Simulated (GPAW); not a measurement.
Runs of GPAW 26.7.0 on SnS2 (Berndtite-2T). It takes space group P-3m1 (No. 164, trigonal). Conventional cell: a = 3.639 Å, b = 3.639 Å, c = 5.868 Å, α = 90.00°, β = 90.00°, γ = 120.00°. Around Sn (site symmetry -3m) lie 6 S at 2.56 Å. S (site symmetry 3m) has 3 Sn at 2.56 Å as nearest neighbours. 

| task | level | potentials or basis | spin | cell | k mesh | smearing | eigensolver | optimizer | fmax | max steps | convergence | gap on the mesh (eV) | pressure (GPa) | largest force (eV/Å) |
| --- | --- | --- | --- | --- | --- | --- | --- | --- | --- | --- | --- | --- | --- | --- |
| relaxation of cell and atoms | BLYP+D4 | PAW data sets generated in the run's folder for this functional, pw | off | relaxed | 8 × 8 × 5 | fermi-dirac 0.05 eV | davidson | BFGS | 0.01 eV/Å | 40 | density=1e-05 forces=0.0001 | 1.02 | 0.0 | - |
| band structure | BP86 | PAW data sets generated in the run's folder for this functional, pw | SOC, no magnetisation | as given | 6 × 6 × 3 | fermi-dirac 0.05 eV | - | - | - | - | - | 1.39 | 4.6 | (b) |
| relaxation of cell and atoms | PBE+D3(BJ) | GPAW PAW data sets (gpaw-data 1.2.1), pw | off | relaxed to 5 GPa | 6 × 6 × 3 | fermi-dirac 0.05 eV | - | BFGS | 0.05 eV/Å | 40 | - | (a) | 4.8 | 0.04 |
| single point | PBE | GPAW PAW data sets (gpaw-data 1.2.1), pw | off | as given | 8 × 8 × 5 | gaussian 0.03 eV | - | - | - | - | - | 1.47 | 4.0 | 0.22 |
| single point | PBE | GPAW PAW data sets (gpaw-data 1.2.1), pw | off | as given | 8 × 8 × 5 | gaussian 0.029 eV | - | - | - | - | - | 1.47 | 4.0 | 0.22 |

Alike in all rows: cutoff (eV) 600.

**Question.** Estimate the missing entries.

**Answer.** (a) 1.01; (b) 0.25.

Caveats: spin-orbit coupling is left out, which moves the levels of the heavy elements (some runs); an odd mesh through Γ misses points on the zone boundary, where band edges often lie (some runs); the real-space grid changes only in steps as the cell moves (some runs); this functional lacks dispersion, which binds the layers, so the pressure and a relaxed spacing across them are unreliable (some runs); spin-orbit coupling was added after a scalar SCF, so levels and gaps hold it while energy, forces, pressure and moments don't (some runs); this program's spin-orbit splittings come out too wide for heavy elements (some runs).

A k mesh can miss the band edges, and rows without SOC leave out spin-orbit coupling on Sn.

Wall time of the runs with 3 atoms in the input: PBE single point (2 runs), 36 s each; BP86 band structure, 93 s; PBE+D3(BJ) cell relaxation, 2.2 min; BLYP+D4 cell relaxation, 15 min. They ran on one thread of Arm Neoverse V1 or Arm Neoverse V2. The times give a sense of scale, and aren't a controlled comparison. The hosts were shared, so the times are rough.
